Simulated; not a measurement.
# SrN2: response to strain

Aim: deform SrN2 (zz strain of +1 %) and compute stress, forces and field gradients with LAPW, PAW and all-electron datasets made for the crystal.

Method: DFT PBEsol, scalar-relativistic.

## (1) The system as given

It takes space group I4/mmm (No. 139, tetragonal). Conventional cell: a = 3.812 Å, b = 3.812 Å, c = 6.283 Å, α = 90.00°, β = 90.00°, γ = 90.00°. Sr (site symmetry 4/mmm) has 10 N at 2.53 to 2.76 Å as nearest neighbours. Around N (site symmetry 4mm) lie 1 N at 1.23 Å.

Structure file:

```
CELL_PARAMETERS angstrom
-1.90595 1.90595 3.14130
1.90595 -1.90595 3.14130
1.90595 1.90595 -3.14130
ATOMIC_POSITIONS crystal
Sr 0.00000 0.00000 0.00000
N 0.40240 0.40240 0.00000
N 0.59760 0.59760 0.00000
```

Atoms are numbered in the order of the input: Sr1, N2, N3.

## (2) The deformed structure

Space group I4/mmm before, I4/mmm after.

## (3) LAPW, all electrons

File input.yaml:

```yaml
crystal:
  lattice:
    - [-1.90595, 1.90595, 3.172713]
    - [1.90595, -1.90595, 3.172713]
    - [1.90595, 1.90595, -3.172713]
  atoms:
    - { symbol: Sr, position: [0.0, 0.0, 0.0] }
    - { symbol: "N", position: [0.4024, 0.4024, 0.0] }
    - { symbol: "N", position: [0.5976, 0.5976, 0.0] }
kpoints:
  mp_grid: { grid: [11, 11, 11] }
  band_path:
    path:
      - [0.0, 0.0, 0.0]
      - [0.0, 0.0, 0.5]
      - [0.25, 0.25, 0.25]
      - [0.0, 0.5, 0.0]
      - [0.0, 0.0, 0.0]
      - [0.5, 0.5, -0.5]
      - [0.3402197126, 0.6597802874, -0.3402197126]
      - [-0.3402197126, 0.3402197126, 0.3402197126]
      - [0.0, 0.0, 0.0]
    npoints: 5
scf:
  occupations: { method: fermi_dirac, width: 0.01 }
hamiltonian:
  xc: pbesol
  pseudopotentials: { kind: all_electron, lapw: { basis_error: 0.0005 } }
output:
  forces: true
  stress: true
  eigenvalues: true
```

Started as:

```bash
> dft run input.yaml --threads 1 --pin off --max-ram 4096MiB --backend cpu --events-out ev --progress --plain --runs-dir out
```

Standard output:

```text
LAPW: plane waves up to 14.812 Å⁻¹, error target 5.0e-4 eV per atom; small_component_spin mean_spin; N in spheres of 0.619 Å, 7 of its electrons in bands, Dirac shells []; Sr in spheres of 0.825 Å, 28 of its electrons in bands, Dirac shells []
Engine: dft
Pseudopotentials: kind: all_electron
Pseudopotential: Sr, LAPW, valence charge 28, Koelling and Harmon's equation, gaussian nucleus
Pseudopotential: N, LAPW, valence charge 7, Koelling and Harmon's equation, gaussian nucleus
Functional definition: PBEsol
  exchange = pbesol_x
  correlation = pbesol_c
Crystal: 3 atoms, lattice volume = 46.101 Å³
Basis set: ecut = 835.909677597461 eV, 2503 PW (Γ), FFT grids on a1+a3, a2+a3, a3, exchange–correlation at level 2
Bands: 26, of which v1, the nominal top of the filled ones, is band 21 counted from 1 (20 counted from 0)
Symmetry: 16 space group operations
Space group: I4/mmm (ITA 139), of the structure as read, at distance tolerance 3.6e-5 Å
k-points: 126 of 1331
Non-local potential: Sr, projectors of the file, none
Non-local potential: N, projectors of the file, none
Initial density: superposition of atomic densities (chi_scale 0.1, normalization cell, long waves kept (reshape's long-wave potential 0.00 eV rms))
Initial wavefunctions: plane waves of lowest kinetic energy (no species holds an atomic orbital)
Functional: x = pbesol(κ = 0.804, μ = 0.12345679012345678), c = pbesol(β = 0.046)
iter 1 solved again at ethr=7.97e-3 eV; its pass at ethr=1.00e-1 eV (dr2=3.35e0 eV) is discarded
SCF iter   1: F=—  HF=-89439.284233 eV  |F-HF|=—  |Δ(HF+E_count)|=         —  Δρ=7.62e-2  dr2=3.36e0  ethr=7.97e-3  ⟨swp⟩=2.1  Hψ=21033  notcnv=0
preconditioner: auto → Kerker (q_TF=auto, 2.686 Å⁻¹)  [metal: Δε(μ)=0.006 eV  Ē_g=16.271 eV  σ=0.010 eV  W_gap=0.14  n_scr=14 (ndim 8)  ℏωp=23.2 eV  f_vac=0.000  D(μ)=2.06/eV (n_scr^D=14)]
SCF iter   2: F=—  HF=-89438.361210 eV  |F-HF|=—  |Δ(HF+E_count)|=   9.23e-1  Δρ=3.34e-2  dr2=7.03e-1  ethr=7.97e-3  ⟨swp⟩=3.0  Hψ=9514  notcnv=0  defer=1
SCF iter   3: F=—  HF=-89438.181236 eV  |F-HF|=—  |Δ(HF+E_count)|=   1.80e-1  Δρ=1.32e-2  dr2=1.06e-1  ethr=1.67e-3  ⟨swp⟩=3.0  Hψ=9603  notcnv=0
iter 4 solved again at ethr=1.44e-5 eV; its pass at ethr=2.53e-4 eV (dr2=6.03e-3 eV) is discarded
SCF iter   4: F=—  HF=-89438.164059 eV  |F-HF|=—  |Δ(HF+E_count)|=         —  Δρ=3.36e-3  dr2=6.02e-3  ethr=1.44e-5  ⟨swp⟩=2.0  Hψ=17005  notcnv=0  defer=2
the basis was enlarged: its passes take 92.2 KiB over the memory plan, 1 of 1 planned eigensolver slots
SCF iter   5: F=—  HF=-89438.166144 eV  |F-HF|=—  |Δ(HF+E_count)|=   2.08e-3  Δρ=8.60e-4  dr2=4.37e-4  ethr=1.43e-5  ⟨swp⟩=3.0  Hψ=9249  notcnv=0
SCF iter   6: F=—  HF=-89438.165948 eV  |F-HF|=—  |Δ(HF+E_count)|=   1.96e-4  Δρ=4.36e-4  dr2=9.67e-5  ethr=1.04e-6  ⟨swp⟩=3.0  Hψ=9396  notcnv=0
SCF iter   7: F=—  HF=-89438.165987 eV  |F-HF|=—  |Δ(HF+E_count)|=   3.89e-5  Δρ=1.49e-4  dr2=1.42e-5  ethr=2.30e-7  ⟨swp⟩=3.0  Hψ=8776  notcnv=0
SCF iter   8: F=—  HF=-89438.165991 eV  |F-HF|=—  |Δ(HF+E_count)|=   4.37e-6  Δρ=3.14e-5  dr2=4.94e-7  ethr=3.39e-8  ⟨swp⟩=3.0  Hψ=8928  notcnv=0
SCF iter   9: F=-89438.165991 eV  HF=-89438.165991 eV  |F-HF|=1.85e-8  |Δ(HF+E_count)|=   3.17e-7  Δρ=8.20e-6  dr2=3.72e-8  ethr=1.18e-9  ⟨swp⟩=3.0  Hψ=8867  notcnv=0
SCF 1 converged in 9 iterations: F = -89438.165991 eV  dr2 = 3.72e-8
NSCF: frozen V_eff on 41 k-points
SCF converged after 9 iterations
Free energy (F): -89438.165991 eV
Harris-Foulkes:  -89438.165991 eV  (|F-HF|=1.85e-8)
Internal energy: -89438.165410 eV  (E = F + TS)
E sigma→0 (E₀):  -89438.165701 eV
Entropy (-TS):   -0.000581 eV (-0.194 meV/atom)
Fermi energy:    10.577329 eV
--- Per-component energies (eV) ---
  E_band       = -4723.063574
  E_kinetic    = 91984.546051
  E_xc         = -3173.059493
  E_electrostatic = -178249.651968  (all electrons and nuclei)
  E_smearing   = -0.000581  (= −TS)
  E_closure    = 0.000000  (closes the sum)
  E_atoms      = -89417.285048  (free atoms, spherical and without spin; not in F)
  Σ components = -89438.165991   (vs F -89438.165991, Δ=0.00e0)
  Basis errors (estimates in eV, not in F): energy 3.0e-4 per atom: plane waves 2.9e-4 (1.8e-4 summed), levels above the bands 1.1e-265, relativity 4.0e-8, radial functions 1.7e-5, core shells 8.1e-10; eigenvalues (radial functions only) 9.8e-7; not estimated: angular momenta, meshes, grids; target (lapw.basis_error) 5.0e-4; muffin-tin radii N 0.619 Å, Sr 0.825 Å
--- Forces (eV/Å), atoms counted from 1 ---
  atom   1  Sr    -0.00000000     0.00000000     0.00000000
  atom   2  N      0.00000000     0.00000000    -0.63675568
  atom   3  N      0.00000000     0.00000000     0.63675568
  max |Σ_I F_I| component: 3.16e-30 eV/Å
--- Stress (GPa, compression-positive) ---
       -2.045424       0.000000       0.000000
        0.000000      -2.045424      -0.000000
        0.000000      -0.000000      -3.876848
  P = ⅓ Tr σ = -2.6559 GPa (-26.559 kbar)
--- Band table (eV; the first three rows and the last of 126) ---
  k-point 0: bands = ["-366.4485", "-366.4400", "-316.8417", "-239.4565", "-239.4565", "-239.4136", "-111.6625", "-111.6603", "-111.6271", "-111.6271", "-111.6210", "-24.7302", "-11.4421", "-6.7417", "-6.7417", "-6.5726", "0.5863", "2.9800", "4.2345", "4.2345", "9.6196", "9.6196", "12.5185", "12.8509", "15.2417", "17.1289"]
  k-point 1: bands = ["-366.4485", "-366.4400", "-316.8417", "-239.4565", "-239.4565", "-239.4136", "-111.6625", "-111.6603", "-111.6271", "-111.6271", "-111.6210", "-24.7237", "-11.4718", "-6.7680", "-6.6957", "-6.5873", "0.5617", "2.9803", "4.0536", "4.2133", "9.4459", "9.8641", "12.8401", "13.1985", "15.5691", "17.1488"]
  k-point 2: bands = ["-366.4485", "-366.4400", "-316.8417", "-239.4565", "-239.4565", "-239.4136", "-111.6625", "-111.6603", "-111.6271", "-111.6271", "-111.6210", "-24.7064", "-11.5238", "-6.8381", "-6.6475", "-6.6282", "0.5129", "2.9586", "3.8233", "4.1727", "9.0265", "10.4923", "13.7407", "13.8931", "16.4104", "16.5524"]
  k-point 125: bands = ["-366.4485", "-366.4400", "-316.8417", "-239.4565", "-239.4565", "-239.4136", "-111.6625", "-111.6603", "-111.6271", "-111.6271", "-111.6210", "-24.6867", "-11.4119", "-7.1992", "-6.8513", "-6.8489", "0.3176", "3.9286", "3.9755", "4.5809", "11.1919", "11.7636", "11.8325", "14.3804", "16.1665", "16.3234"]
```

Wall time 3.6 min (1 thread of Arm Neoverse V1, shared host); peak memory 1.6 GiB.

This run gives: pressure -2.66 GPa; no gap; largest force 0.637 eV/Å.

## (4) PAW with frozen cores

File input.yaml:

```yaml
crystal:
  lattice:
    - [-1.90595, 1.90595, 3.172713]
    - [1.90595, -1.90595, 3.172713]
    - [1.90595, 1.90595, -3.172713]
  atoms:
    - { symbol: Sr, position: [0.0, 0.0, 0.0] }
    - { symbol: "N", position: [0.4024, 0.4024, 0.0] }
    - { symbol: "N", position: [0.5976, 0.5976, 0.0] }
kpoints:
  mp_grid: { grid: [11, 11, 11] }
scf:
  occupations: { method: fermi_dirac, width: 0.01 }
hamiltonian:
  xc: pbesol
  pseudopotentials: { kind: paw }
output:
  forces: true
  stress: true
  eigenvalues: true
  efg: { contact_densities: true }
  write_density: true
  write_potential: true
  elf: true
  volumetric_format: npy
```

Started as:

```bash
> dft run input.yaml --threads 1 --pin off --max-ram 4096MiB --backend cpu --events-out ev --progress --plain --runs-dir out
```

Standard output:

```text
Sr: output.efg is read without spin–orbit coupling, which moves field gradients at and beside such atoms by some per cent and up to a factor of two; PAW files take it under magnetization.noncollinear and magnetization.spin_orbit
[... 1 set-up line as earlier in the session ...]
Pseudopotentials: kind: paw
Pseudopotential: Sr, paw, valence charge 10, recommended cutoff 420 eV (normal)
Pseudopotential: N, paw, valence charge 5, recommended cutoff 420 eV (normal)
[... 3 set-up lines as earlier in the session ...]
Crystal: 3 atoms, lattice volume = 46.101 Å³
Basis set: ecut = 420 eV, 903 PW (Γ), exchange–correlation on 60×60×60 points (8 copies of the dense FFT grid, shifted against one another)
Bands: 14, of which v1, the nominal top of the filled ones, is band 10 counted from 1 (9 counted from 0)
[... 2 set-up lines as earlier in the session ...]
k-points: 126 of 1331
Non-local potential: Sr, projectors of the file, l = 0: 3, l = 1: 2, l = 2: 2
Non-local potential: N, projectors of the file, l = 0: 2, l = 1: 2, l = 2: 1
PAW form: soft (Blöchl's): semilocal exchange-correlation on the pseudo side does not see the compensation charge
PAW frozen core: Sr, regenerated for the run's functional, and the local potential with it (the file was generated under x = pbe(κ = 0.804, μ = 0.2195149727645171), c = pbe(β = 0.06672455060314922))
PAW frozen core: N, regenerated for the run's functional, and the local potential with it (the file was generated under x = pbe(κ = 0.804, μ = 0.2195149727645171), c = pbe(β = 0.06672455060314922))
PAW one-centre angular grid: Sr, 110 points (default); XC on 64 Gauss nodes
PAW one-centre angular grid: N, 110 points (default); XC on 64 Gauss nodes
Initial density: superposition of atomic densities (neutral atoms: chi_scale 0, normalization atom), corrected by the library's trained network
Initial wavefunctions: pseudopotential atomic-orbital guess
[... 1 set-up line as earlier in the session ...]
SCF iter   1: F=—  HF=-4251.009103 eV  |F-HF|=—  |Δ(HF+E_count)|=         —  Δρ=1.04e-2  dr2=5.18e-2  ethr=1.77e-3  ⟨swp⟩=7.2  Hψ=12776  notcnv=0
preconditioner: auto → Kerker (q_TF=auto, 2.374 Å⁻¹)  [metal: Δε(μ)=0.015 eV  Ē_g=15.211 eV  σ=0.010 eV  W_gap=0.36  n_scr=14 (ndim 8)  ℏωp=23.2 eV  f_vac=0.000  D(μ)=1.64/eV (n_scr^D=14)]
SCF iter   2: F=—  HF=-4250.996572 eV  |F-HF|=—  |Δ(HF+E_count)|=   1.25e-2  Δρ=3.19e-3  dr2=6.19e-3  ethr=2.59e-4  ⟨swp⟩=2.5  Hψ=3660  notcnv=0  defer=11
SCF iter   3: F=—  HF=-4250.995534 eV  |F-HF|=—  |Δ(HF+E_count)|=   1.04e-3  Δρ=9.24e-4  dr2=2.22e-4  ethr=3.09e-5  ⟨swp⟩=2.1  Hψ=2850  notcnv=0  defer=20
SCF iter   4: F=—  HF=-4250.995607 eV  |F-HF|=—  |Δ(HF+E_count)|=   7.28e-5  Δρ=2.08e-4  dr2=3.29e-5  ethr=1.11e-6  ⟨swp⟩=2.7  Hψ=3111  notcnv=0  defer=20
SCF iter   5: F=—  HF=-4250.995607 eV  |F-HF|=—  |Δ(HF+E_count)|=   1.88e-7  Δρ=5.40e-5  dr2=1.01e-6  ethr=1.64e-7  ⟨swp⟩=2.0  Hψ=2377  notcnv=0  defer=20
SCF iter   6: F=-4250.995608 eV  HF=-4250.995608 eV  |F-HF|=1.85e-8  |Δ(HF+E_count)|=   5.08e-7  Δρ=1.04e-5  dr2=5.15e-8  ethr=5.00e-10  ⟨swp⟩=12.4  Hψ=14988  notcnv=0
SCF 1 converged in 6 iterations: F = -4250.995608 eV  dr2 = 5.15e-8
SCF converged after 6 iterations
Free energy (F): -4250.995608 eV
Harris-Foulkes:  -4250.995608 eV  (|F-HF|=1.85e-8)
Internal energy: -4250.995025 eV  (E = F + TS)
E sigma→0 (E₀):  -4250.995316 eV
Entropy (-TS):   -0.000583 eV (-0.194 meV/atom)
Fermi energy:    9.458086 eV
--- Per-component energies (eV) ---
  E_band       = -92.934205
  E_kinetic    = 503.958553
  E_local      = -1038.516140  (includes V_loc(G=0)·N_el)
  E_nonlocal   = 295.784925
  E_hartree    = 268.522849
  E_xc         = -289.511982
  E_vxc        = -311.917617  (∫ρ·V_xc dr)
  E_paw        = -2888.859862  (= ΣΔE_a)
  E_vpaw       = -79.288058  (= ΣTr[D̂ρ^β])
  E_aug_tail   = 0.000189  (compensation charges beyond the density's cutoff)
  E_ewald      = -1102.564103
  E_core_change = 0.190545  (= ΣΔE_core)
  E_smearing   = -0.000583  (= −TS)
  E_closure    = 0.000000  (closes the sum)
  Σ components = -4250.995608   (vs F -4250.995608, Δ=0.00e0)
--- Forces (eV/Å), atoms counted from 1 ---
  atom   1  Sr     0.00000000     0.00000000     0.00000000
  atom   2  N      0.00000000    -0.00000000    -0.60622583
  atom   3  N      0.00000000    -0.00000000     0.60622583
  max |Σ_I F_I| component: 1.11e-16 eV/Å
--- Stress (GPa, compression-positive) ---
       -2.069827       0.000000       0.000000
        0.000000      -2.069827      -0.000000
        0.000000       0.000000      -3.988447
  P = ⅓ Tr σ = -2.7094 GPa (-27.094 kbar)
--- PAW observables at the nuclei: V_zz in 10²¹ V/m², potentials from the cell's mean, atoms counted from 1 ---
  atom   1  Sr V_zz =    -9.596449   η = 0.0000   by run symmetry: allowed
            electrostatic potential = -5509.552784 V   contact ρ = 400375.922531 e/Å³
  atom   2  N  V_zz =    -1.364016   η = 0.0000   by run symmetry: allowed
            electrostatic potential = -513.741663 V   contact ρ = 1407.182527 e/Å³
  atom   3  N  V_zz =    -1.364016   η = 0.0000   by run symmetry: allowed
            electrostatic potential = -513.741663 V   contact ρ = 1407.182527 e/Å³
--- Band table (eV; the first three rows and the last of 126) ---
  k-point 0: bands = ["-25.8520", "-12.5479", "-7.8630", "-7.8630", "-7.6934", "-0.5304", "1.8574", "3.1136", "3.1136", "8.5017", "8.5017", "11.3993", "11.7318", "14.1244"]
  k-point 1: bands = ["-25.8454", "-12.5777", "-7.8892", "-7.8167", "-7.7081", "-0.5550", "1.8578", "2.9327", "3.0927", "8.3281", "8.7461", "11.7206", "12.0791", "14.4511"]
  k-point 2: bands = ["-25.8281", "-12.6299", "-7.9592", "-7.7681", "-7.7489", "-0.6038", "1.8369", "2.7019", "3.0520", "7.9085", "9.3740", "12.6206", "12.7737", "15.2902"]
  k-point 125: bands = ["-25.8083", "-12.5173", "-8.3199", "-7.9726", "-7.9700", "-0.7993", "2.8078", "2.8547", "3.4563", "10.0734", "10.6430", "10.7117", "13.2604", "15.0475"]
```

Wall time 7.7 s (1 thread of Arm Neoverse V1, shared host); peak memory 0.38 GiB.

Read from it: pressure -2.71 GPa; no gap; largest force 0.606 eV/Å; Vzz Sr1 -9.60 (η = 0.00), N2 -1.36 (η = 0.00) (10²¹ V/m²).

The fields are shown in the conventional cell of this run's space group, carried over from its grid by interpolation.

Density in a lattice plane of the grid's cell (edges 3.81 and 6.35 Å, at 0.000 of the third edge), which holds Sr and N.

Ten even steps from '0' (0.03 e/Å³) to '9' (3.66 e/Å³):
```
67520000000257
55310000000135
11000000000001
00000000000000
00000000000000
32100000000012
97310000000137
98410000000148
97310000000137
86310000000136
97310000000137
98410000000148
97310000000137
32100000000012
00000000000000
00000000000000
11000000000001
55310000000135
67520000000257
25630000000365
```
Columns run along the first of these edges and rows up along the second, over one cell in 14 and 20 even steps from the bottom left corner. Atoms in the plane (fractional): Sr at (0.00, 0.00), N at (0.00, 0.40), N at (0.00, 0.60).

ELF in the same plane.

Ten even steps from ' ' (0.00) to '@' (0.87):
```
==**@@@@++          ++@@@@**
@@@@@@##::          ::##@@@@
##**++::              ::++**
....                      ..
++++==--....      ....--==++
@@@@@@##++::..  ..::++##@@@@
##%%@@@@##--..  ..--##@@@@%%
  ==%%%%**::      ::**%%%%==
==**##**==..      ..==**##**
@@@@##++::          ::++##@@
==**##**==..      ..==**##**
  ==%%%%**::      ::**%%%%==
##%%@@@@##--..  ..--##@@@@%%
@@@@@@##++::..  ..::++##@@@@
++++==--....      ....--==++
....                      ..
##**++::              ::++**
@@@@@@##::          ::##@@@@
==**@@@@++          ++@@@@**
  --%%@@**..      ..**@@%%--
```
Columns run along the first of these edges and rows up along the second, over one cell in 14 and 20 even steps from the bottom left corner. Atoms in the plane (fractional): Sr at (0.00, 0.00), N at (0.00, 0.40), N at (0.00, 0.60).

Both are smooth fields of the valence electrons: close to the nuclei they are not physical.

Outside the cores ELF peaks at 0.88 beside N, off the lines to its neighbours, 0.7 Å from N; 0.87 on the N–N line, 0.6 Å from N.

(Part 1 of 2 ends here.)
